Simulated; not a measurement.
Runs of the program on TiSe2. The structure is trigonal, space group P-3m1 (No. 164). The conventional cell has a = 3.536 Å, b = 3.536 Å, c = 6.004 Å, α = 90.00°, β = 90.00°, γ = 120.00°. Se (site symmetry 3m) is surrounded by 3 Ti at 2.55 Å. Around Ti (site symmetry -3m) lie 6 Se at 2.55 Å.

| task | level | spin | cell | k mesh | cutoff (eV) | points for each segment of the path | gap on the mesh (eV) | pressure (GPa) | relaxed volume (Å³/atom) | largest force (eV/Å) |
| --- | --- | --- | --- | --- | --- | --- | --- | --- | --- | --- |
| band structure | PBEsol | off | as given | 9 × 9 × 5 | 420 | 14 | none | -2.3 | - | 0.10 |
| relaxation of cell and atoms | RPBE+D4 | off | relaxed | 9 × 9 × 5 | 420 | - | - | 0.0 | 20.48 | - |
| relaxation of cell and atoms | RPBE | off | relaxed | 9 × 9 × 5 | 420 | - | - | 0.0 | (b) | - |
| band structure | BLYP | off | as given | 9 × 9 × 5 | 420 | 14 | none | 5.9 | - | 0.18 |
| band structure | LDA | SOC, no magnetisation | as given | 7 × 7 × 4 | 420 | 14 | none | -4.8 | - | (a) |
| band structure | r2SCAN | SOC, no magnetisation | as given | 7 × 7 × 4 | 500 | 14 | none | 0.9 | - | 0.15 |
| band structure | LDA | off | as given | 9 × 9 × 5 | 420 | 14 | none | -4.8 | - | 0.28 |
| band structure | PBEsol | SOC, no magnetisation | as given | 7 × 7 × 4 | 420 | 14 | none | -2.3 | - | 0.09 |

Alike in all rows: potentials or basis built-in PAW; smearing fermi-dirac 0.05 eV.

**Question.** Fill in the values left out.

**Answer.** (a) 0.27; (b) 30.71.

Caveats: the PAW data sets come from PBE, with cores solved anew for the run's functional, which leaves a small shift of forces and pressure; this functional lacks dispersion, which binds the layers, so the pressure and a relaxed spacing across them are unreliable (some runs); the plane-wave basis is chosen anew once the cell has moved, so the energies of steps on either side of that aren't comparable (some runs); the volume moved by over 15 % (some runs); this functional lacks dispersion, which binds the layers, so the pressure and a relaxed spacing across them are unreliable, and here the layers came unbound (some runs); the volume moved by +42 % from the deposited cell, more than functionals usually miss (some runs).

A k mesh can miss the band edges, and rows without SOC leave out spin-orbit coupling on Se.

A gap of «none» marks a metal or a gap under the smearing width.

Runs at the PBE level aren't shown here.

Cost: 8 timed runs behind this (inputs of 3 atoms) took 14 s to 2.3 min of wall time each (median 62 s), on 2 threads of Intel Xeon at 2.5 GHz (Skylake/Cascade Lake). For example: BLYP band structure, 14 s; LDA band structure, 20 s; RPBE+D4 cell relaxation, 29 s; PBEsol band structure with spin-orbit coupling, 94 s; LDA band structure with spin-orbit coupling, 1.9 min; r2SCAN band structure with spin-orbit coupling, 2.3 min. Launch command: `dft run input.yaml --threads 2 --pin off --max-ram 5632MiB --backend cpu --events-out ev --progress --plain --runs-dir out`. Each time covers all that its run computed. The hosts were shared, so the times are rough. The program was a development build.
